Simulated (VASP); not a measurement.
# ZrRu (Pm-3m) in VASP: vibrations by perturbation theory with PBEsol

Aim: the vibrations by perturbation theory of ZrRu with PBEsol.

Everything below comes from runs of VASP 6.6.1. Logs are shortened: lines on timing, memory, paths and dates and some standing lists are left out, and cuts for length are marked.

## 1. The cell of the first run

The structure is cubic, space group Pm-3m (No. 221). The conventional cell has a = 3.232 Å, b = 3.232 Å, c = 3.232 Å, α = 90.00°, β = 90.00°, γ = 90.00°. Within 3.7 Å of Zr (site symmetry m-3m) lie 8 Ru at 2.80 Å and 6 Zr at 3.23 Å. Ru (site symmetry m-3m) has 8 Zr at 2.80 Å and 6 Ru at 3.23 Å within 3.7 Å.

## 2. Vibrations by perturbation theory, PBEsol

Input file INCAR:

```
SYSTEM = ZrRu
PREC     = Accurate       ! precision mode
ENCUT    = 520            ! plane-wave cutoff, eV
EDIFF    = 1E-8           ! SCF threshold, eV
ISMEAR   = -1             ! smearing method
SIGMA    = 0.15           ! smearing width, eV
LREAL    = .FALSE.        ! projectors in reciprocal space
LASPH    = .TRUE.         ! aspherical terms in the spheres
NELM     = 100            ! most SCF steps
ALGO     = Normal         ! electronic algorithm
ISIF     = 2              ! what is computed and relaxed
LWAVE    = .FALSE.        ! write WAVECAR
LCHARG   = .FALSE.        ! write CHGCAR
GGA      = PS             ! functional
NBANDS   = 20             ! bands
IBRION   = 8              ! ionic algorithm
NSW      = 1              ! ionic steps
```

Input file KPOINTS:

```
regular mesh
0
G
  14 14 14
  0 0 0
```

Input file POSCAR:

```
ZrRu
1.0
    3.2323582000      0.0000000000      0.0000000000
    0.0000000000      3.2323582000      0.0000000000
    0.0000000000      0.0000000000      3.2323582000
Zr Ru
1 1
Direct
    0.5000000000      0.5000000000      0.5000000000
    0.0000000000      0.0000000000      0.0000000000
```

Potentials or basis: VASP PAW PBE potentials, release 64 (Zr_sv, Ru_pv).

Run with:

```sh
$ cat potpaw_PBE.64/Zr_sv/POTCAR potpaw_PBE.64/Ru_pv/POTCAR > POTCAR
$ mpirun -np 1 vasp_std > vasp.out
```

OUTCAR:

```text
SYSTEM = ZrRu
   PREC = Accurate
   ENCUT = 520
   EDIFF = 1E-8
   ISMEAR = -1
   LREAL = .FALSE.
   LASPH = .TRUE.
   NELM = 100
   ISIF = 2
   GGA = PS
   IBRION = 8
   NSW = 1

 ion  position               nearest neighbor table
   1  0.500  0.500  0.500-   2 2.80   2 2.80   2 2.80   2 2.80   2 2.80   2 2.80   2 2.80   2 2.80

   2  0.000  0.000  0.000-   1 2.80   1 2.80   1 2.80   1 2.80   1 2.80   1 2.80   1 2.80   1 2.80

  LATTYP: Found a simple cubic cell.
 ALAT       =     3.2323582000

  Lattice vectors:

 A1 = (   3.2323582000,   0.0000000000,   0.0000000000)
 A2 = (   0.0000000000,   3.2323582000,   0.0000000000)
 A3 = (   0.0000000000,   0.0000000000,   3.2323582000)

Analysis of symmetry for initial positions (statically):
=====================================================================
 Subroutine PRICEL returns:
 Original cell was already a primitive cell.

 Routine SETGRP: Setting up the symmetry group for a
 simple cubic supercell.

 Subroutine GETGRP returns: Found 48 space group operations
 (whereof 48 operations were pure point group operations)
 out of a pool of 48 trial point group operations.

The static configuration has the point symmetry O_h .

Analysis of symmetry for dynamics (positions and initial velocities):
=====================================================================
 Subroutine PRICEL returns:
 Original cell was already a primitive cell.

 Routine SETGRP: Setting up the symmetry group for a
 simple cubic supercell.

 Subroutine GETGRP returns: Found 48 space group operations
 (whereof 48 operations were pure point group operations)
 out of a pool of 48 trial point group operations.

The dynamic configuration has the point symmetry O_h .

 Subroutine INISYM returns: Found 48 space group operations
 (whereof 48 operations are pure point group operations),
 and found     1 'primitive' translations

----------------------------------------------------------------------------------------

                                     Primitive cell

  volume of cell :      33.7721

  direct lattice vectors                    reciprocal lattice vectors
     3.232358200  0.000000000  0.000000000     0.309371653  0.000000000  0.000000000
     0.000000000  3.232358200  0.000000000     0.000000000  0.309371653  0.000000000
     0.000000000  0.000000000  3.232358200     0.000000000  0.000000000  0.309371653

  length of vectors
     3.232358200  3.232358200  3.232358200     0.309371653  0.309371653  0.309371653

  position of ions in fractional coordinates (direct lattice)
     0.500000000  0.500000000  0.500000000
     0.000000000  0.000000000  0.000000000

  ion indices of the primitive-cell ions
   primitive index   ion index
                 1           1
                 2           2

----------------------------------------------------------------------------------------

 KPOINTS: regular mesh

Automatic generation of k-mesh.
 Grid dimensions read from file:
 generate k-points for:   14   14   14

 Generating k-lattice:

  Cartesian coordinates                     Fractional coordinates (reciprocal lattice)
     0.022097975  0.000000000  0.000000000     0.071428571  0.000000000  0.000000000
     0.000000000  0.022097975  0.000000000     0.000000000  0.071428571  0.000000000
     0.000000000  0.000000000  0.022097975     0.000000000  0.000000000  0.071428571

  Length of vectors
     0.022097975  0.022097975  0.022097975

  Shift w.r.t. Gamma in fractional coordinates (k-lattice)
     0.000000000  0.000000000  0.000000000

 Subroutine IBZKPT returns following result:
 ===========================================

 Found    120 irreducible k-points:

 Following reciprocal coordinates:
            Coordinates               Weight
  0.000000  0.000000  0.000000      1.000000
  0.071429  0.000000  0.000000      6.000000
  0.142857  0.000000  0.000000      6.000000
  0.214286  0.000000  0.000000      6.000000
  0.285714  0.000000  0.000000      6.000000
  0.357143  0.000000  0.000000      6.000000
[... 16 lines left out ...]
  0.285714  0.214286  0.000000     24.000000
  0.357143  0.214286  0.000000     24.000000
 [... further k-points ...]
   k-points           NKPTS =    120   k-points in BZ     NKDIM =    120   number of bands    NBANDS=     20
   number of dos      NEDOS =    301   number of ions     NIONS =      2
   total plane-waves  NPLWV =  13824
   dimension x,y,z NGX =    24 NGY =   24 NGZ =   24
   dimension x,y,z NGXF=    48 NGYF=   48 NGZF=   48
   ions per type =               1   1
   NGX,Y,Z   is equivalent  to a cutoff of  12.34, 12.34, 12.34 a.u.
   NGXF,Y,Z  is equivalent  to a cutoff of  24.69, 24.69, 24.69 a.u.
 SYSTEM =  ZrRu
   PREC   = accura    normal or accurate (medium, high low for compatibility)
   ISTART =      0    job   : 0-new  1-cont  2-samecut
   ICHARG =      2    charge: 1-file 2-atom 10-const
   ISPIN  =      1    spin polarized calculation?
   LNONCOLLINEAR =      F non collinear calculations
   LSORBIT =      F    spin-orbit coupling
   LASPH  =      T    aspherical Exc in radial PAW
   ENCUT  =  520.0 eV  38.22 Ry    6.18 a.u.   6.01  6.01  6.01*2*pi/ulx,y,z
   NELM   =    100;   NELMIN=  2; NELMDL= -5     # of ELM steps
   EDIFF  = 0.1E-07   stopping-criterion for ELM
   LREAL  =      F    real-space projection
   EDIFFG = 0.1E-06   stopping-criterion for IOM
   NSW    =      1    number of steps for IOM
   IBRION =      8    ionic relax: 0-MD 1-quasi-New 2-CG
   NFREE  =      0    steps in history (QN), initial steepest desc. (CG)
   ISIF   =      2    stress and relaxation
   ISYM   =      2    0-nonsym 1-usesym 2-fastsym
   POTIM  = 0.5000    time-step for ionic-motion
   TEBEG  =    0.0;   TEEND  =   0.0 temperature during run
   PSTRESS=    0.0 pullay stress
   NELECT =      26.0000    total number of electrons
   NUPDOWN=      -1.0000    fix difference up-down
   EMIN   =  10.00;   EMAX   =-10.00  energy-range for DOS
   EFERMI =   0.00;   METHOD = LEGACY
   ISMEAR =    -1;   SIGMA  =   0.15  broadening in eV -4-tet -1-fermi 0-gaus
   EFERMI_NEDOS =   21; number of points for ismear=-14 and -15
   IALGO  =     38    algorithm
   IMIX   =      4    mixing-type and parameters
     AMIX     =   0.40;   BMIX     =  1.00
     AMIX_MAG =   1.60;   BMIX_MAG =  1.00
  volume/ion in A,a.u.               =      16.89       113.95
  Fermi-wavevector in a.u.,A,eV,Ry     =   1.500421  2.835385 30.630295  2.251263
  Thomas-Fermi vector in A             =   2.611924
   LORBIT       =      0    0 simple, 1 ext, 2 COOP (PROOUT), +10 PAW based schemes
   GGA     = PS    functional components
   LHFCALC =     F    Hartree Fock is set to
   AEXX    =    0.0000 exact exchange contribution
   IVDW    =     0    specifies the selected vdW correction
   LEPSILON=     F    determine dielectric tensor
   LRPA    =     F    only Hartree local field effects (RPA)
 non-spin polarized calculation
  energy-cutoff  :      520.00
  volume of cell :       33.77
 maximum number of plane-waves:       931
   NGX = 13   NGY = 13   NGZ = 13

--------------------------------------- Ionic step        1  -------------------------------------------

 number of electron      26.0000010 magnetization

 Free energy of the ion-electron system (eV)
  ---------------------------------------------------
  ext. energy  EPLUGINS =         0.00000000
  ---------------------------------------------------
  free energy    TOTEN  =       -20.54992401 eV

  energy without entropy =      -20.49451065  energy(sigma->0) =      -20.52221733

 E-fermi :  11.4066     XC(G=0): -12.8610

 val. band max:       11.3958678578   @ k =   0.3571   0.0714   0.0714
 cond. band min:      11.4178624800   @ k =   0.5000   0.1429   0.0714
 fundamental gap:      0.0219946222
 Fermi energy:        11.4066094532

 k-point     1 :       0.0000    0.0000    0.0000
  band No.  band energies     occupation
      1     -37.2769      2.00000
      2     -31.0927      2.00000
      3     -31.0927      2.00000
      4     -31.0927      2.00000
      5     -15.1282      2.00000
      6     -15.1282      2.00000
[... 541 lines left out ...]
     19      17.8271      0.00000
     20      22.5852      0.00000

 [... further k-points ...]

------------------------ aborting loop because EDIFF is reached ----------------------------------------

  FORCE on cell =-STRESS in cart. coord.  units (eV):
  Direction    XX          YY          ZZ          XY          YZ          ZX
  --------------------------------------------------------------------------------------
  -------------------------------------------------------------------------------------
  Total        0.0159321      0.0159321      0.0159321      0.0000000     -0.0000000     -0.0000000
  in kB        0.7558303      0.7558303      0.7558303      0.0000000     -0.0000000     -0.0000000
  external PRESSURE =       0.7558303 kB  Pullay stress =       0.0000000 kB

 VOLUME and BASIS-vectors are now :
 -----------------------------------------------------------------------------
  energy-cutoff  :      520.00
  volume of cell :       33.77
      direct lattice vectors                 reciprocal lattice vectors
     3.232358200  0.000000000  0.000000000     0.309371653  0.000000000  0.000000000
     0.000000000  3.232358200  0.000000000     0.000000000  0.309371653  0.000000000
     0.000000000  0.000000000  3.232358200     0.000000000  0.000000000  0.309371653

 POSITION                                       TOTAL-FORCE (eV/Angst)
 -----------------------------------------------------------------------------------
      1.61618      1.61618      1.61618         0.000000      0.000000      0.000000
      0.00000      0.00000      0.00000         0.000000      0.000000      0.000000
 -----------------------------------------------------------------------------------
    total drift:                                0.000000      0.000000     -0.000000

  FREE ENERGIE OF THE ION-ELECTRON SYSTEM (eV)
  ---------------------------------------------------
  free  energy   TOTEN  =       -20.5499240112 eV

  energy  without entropy=      -20.4945106482  energy(sigma->0) =      -20.52221733

[... ionic steps 2 to 3 ...]

--------------------------------------- Ionic step        4  -------------------------------------------

------------------------ aborting loop because EDIFF is reached ----------------------------------------

[... ionic steps 5 to 6 ...]

--------------------------------------- Ionic step        7  -------------------------------------------

 Free energy of the ion-electron system (eV)
  ---------------------------------------------------
  ---------------------------------------------------
  free energy    TOTEN  =        -0.66287440 eV

  energy without entropy =       -0.66287444

------------------------ aborting loop because EDIFF is reached ----------------------------------------

 INTERNAL STRAIN TENSOR  FOR ION    2  DIRECTION 1   (eV/Angst):
 -----------------------------------------------------------------------------
     0.10087 -0.00000  0.00000
    -0.00000 -0.03194  0.00000
     0.00000  0.00000 -0.03194

 INTERNAL STRAIN TENSOR FOR ION    2 for displacements in x,y,z  (eV/Angst):
          X           Y           Z          XY          YZ          ZX
  --------------------------------------------------------------------------------
  x     0.00000     0.00000     0.00000     0.00000     0.00000     0.00000
  y     0.00000     0.00000     0.00000     0.00000     0.00000     0.00000
  z     0.00000     0.00000     0.00000     0.00000     0.00000     0.00000

 SECOND DERIVATIVES (NOT SYMMETRIZED)
 ------------------------------------
               1X          1Y          1Z          2X          2Y          2Z
  1X    -6.356589   -0.000000   -0.000000    6.356589    0.000000    0.000000
  1Y    -0.000000   -6.356589   -0.000000    0.000000    6.356589    0.000000
  1Z    -0.000000   -0.000000   -6.356589    0.000000    0.000000    6.356589
  2X     6.397352    0.000000    0.000000   -6.397352    0.000000    0.000000
  2Y     0.000000    6.397352    0.000000    0.000000   -6.397352    0.000000
  2Z     0.000000    0.000000    6.397352    0.000000    0.000000   -6.397352

 Eigenvectors and eigenvalues of the dynamical matrix
 ----------------------------------------------------

   1 f  =    5.700857 THz    35.819539 2PiTHz  190.160110 cm-1    23.576838 meV
             X         Y         Z           dx          dy          dz
      1.616179  1.616179  1.616179     0.000000    0.723883   -0.000000
      0.000000  0.000000  0.000000     0.000000   -0.689922    0.000000
[... 21 lines left out ...]
   6 f/i=    0.009100 THz     0.057175 2PiTHz    0.303530 cm-1     0.037633 meV
             X         Y         Z           dx          dy          dz
      1.616179  1.616179  1.616179    -0.000000   -0.000000   -0.689922
      0.000000  0.000000  0.000000     0.000000    0.000000   -0.723883

--------------------------------------------------------------------------------------------------------

 ELASTIC MODULI CONTR FROM IONIC RELAXATION (kBar)
 Direction    XX          YY          ZZ          XY          YZ          ZX
 --------------------------------------------------------------------------------
 XX           0.0000      0.0000      0.0000      0.0000      0.0000      0.0000
 YY           0.0000      0.0000      0.0000      0.0000      0.0000      0.0000
 ZZ           0.0000      0.0000      0.0000      0.0000      0.0000      0.0000
 XY           0.0000      0.0000      0.0000      0.0000      0.0000      0.0000
 YZ           0.0000      0.0000      0.0000      0.0000      0.0000      0.0000
 ZX           0.0000      0.0000      0.0000      0.0000      0.0000      0.0000
 --------------------------------------------------------------------------------
```

It took 4.9 min on 1 thread of Intel Xeon 6975P-C (Granite Rapids), shared host; peak memory 0.48 GiB.

Results:

```
Highest phonon frequency at Γ : 190 cm⁻¹
```

Phonon frequencies in cm⁻¹ (negative: imaginary):
| q point | frequencies |
| --- | --- |
| (0.000, 0.000, 0.000) | 0 0 0 190 190 190 |

Caveat: the PAW data sets were made with another functional, which shifts forces and pressure a little.
